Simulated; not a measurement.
**MoSe₂: a line through a two-coordinate scan**

One table from this session's results is given with a row withheld; the runs are named, their logs left out.

Method: DFT PBEsol+D3(BJ), scalar-relativistic, plane waves, PAW.

1 further run of the same task is left out (set aside as unsound or not needed).

## The starting structure

The structure is trigonal, space group R3m (No. 160). The conventional cell has a = 3.237 Å, b = 3.237 Å, c = 18.381 Å, α = 90.00°, β = 90.00°, γ = 120.00°. Mo (site symmetry 3m) has 6 Se at 2.50 Å as nearest neighbours. Se (site symmetry 3m) is surrounded by 3 Mo at 2.50 Å.

As a file:

```
Mo Se
1.0
     1.61840    0.93439    6.12715
    -1.61840    0.93439    6.12715
     0.00000   -1.86877    6.12715
Mo Se
1 2
Direct
  0.66688 0.66688 0.66688
  0.24286 0.24286 0.24286
  0.42403 0.42403 0.42403
```

It is the result of an earlier relaxation at this level (volume 18.53 Å³/atom; gap on the mesh: 0.61 eV).

## What is varied

The energy is mapped over volume and the cell's shape.

First coordinate, volume per atom: 5 values from 15.57 to 21.50 Å³. Second coordinate, c/a of the conventional cell: 5 values from 4.73 to 6.81.

Nothing else is relaxed (fractional coordinates fixed). Energies count from the relaxed crystal. Points are written as (first, second).

The first run:

The input, input.yaml:

```yaml
crystal:
  lattice:
    - [1.5740434581, 0.9087744142, 5.4409435534]
    - [-1.5740434581, 0.9087744142, 5.4409435534]
    - [0.0, -1.8175488285, 5.4409435534]
  atoms:
    - { symbol: Mo, position: [0.6668775896, 0.6668775896, 0.6668775896] }
    - { symbol: Se, position: [0.2428569433, 0.2428569433, 0.2428569433] }
    - { symbol: Se, position: [0.4240321338, 0.4240321338, 0.4240321338] }
basis:
  ecutwfc: 420
kpoints:
  mp_grid: { grid: [12, 12, 12] }
hamiltonian:
  xc: pbesol
  pseudopotentials: { kind: paw, paw: { folder: soft_1 } }
  dispersion: d3bj
scf:
  occupations: { method: gaussian, width: 0.05 }
output:
  forces: true
  stress: true
  eigenvalues: true
  write_density: true
  write_potential: true
  elf: true
  volumetric_format: npy
```

The run is started by

```console
dft run input.yaml --threads 1 --pin off --max-ram 2048MiB --backend cpu --events-out ev --progress --plain --runs-dir out
```

Steps of the session up to this table: Grid point (15.57 Å³, 5.18); Grid point (17.05 Å³, 5.18); The run at (18.53 Å³, 5.18); Point (20.01 Å³, 5.18); The run at (21.50 Å³, 5.18).

One of the session's tables, all rows but one given; the rest of the session is left out.

It belongs to the step «The line in numbers». 

| volume per atom (Å³) | energy (meV/atom) | slope (meV/atom per Å³) | pressure (GPa) | band gap on the k-mesh (eV) | largest force on an atom (eV/Å) |
| --- | --- | --- | --- | --- | --- |
| 15.57 | 401 | −259 | 41.5 | 0.00 | 4.52 |
| 17.05 | 135 | −109 | 17.5 | 0.00 | 2.48 |
| 18.53 | 50 | −12 | 2.0 | 0.00 | 0.99 |
| 20.01 | ? | ? | ? | ? | ? |
| 21.50 | 191 | 92 | −14.7 | 0.27 | 0.97 |

Estimate the missing values for volume per atom (Å³) = 20.01.

Worked estimate for «energy (meV/atom)». A straight line through the neighbours (18.53, 50) and (21.50, 191) gives 50 + (191 − 50) × (20.01 − 18.53) / (21.50 − 18.53) = 120; a parabola fitted to 3 rows on both sides gives 68.

As computed: energy (meV/atom): 83; slope (meV/atom per Å³): 51; pressure (GPa): −8.2; band gap on the k-mesh (eV): 0.17; largest force on an atom (eV/Å): 0.13. In «energy (meV/atom)» the line misses by +37 and the parabola by -15.

Energies count from the relaxed crystal. Slopes come from the forces (and the stress, where the cell changes), not from differences of energies.

Limits of these values: Warnings in the runs' records: pseudo functional mismatch.

Time and hardware: 7 timed runs behind this (inputs of 3 atoms) took 12 s to 6 min of wall time each (median 15 s), on one thread of Intel Xeon 6975P-C (Granite Rapids). Of these: PBEsol+D3(BJ) single point (5 runs), 12 to 17 s each; PBEsol+D3(BJ) cell relaxation, 78 s. This isn't a like-for-like benchmark. The hosts were shared, and the program was a development build.
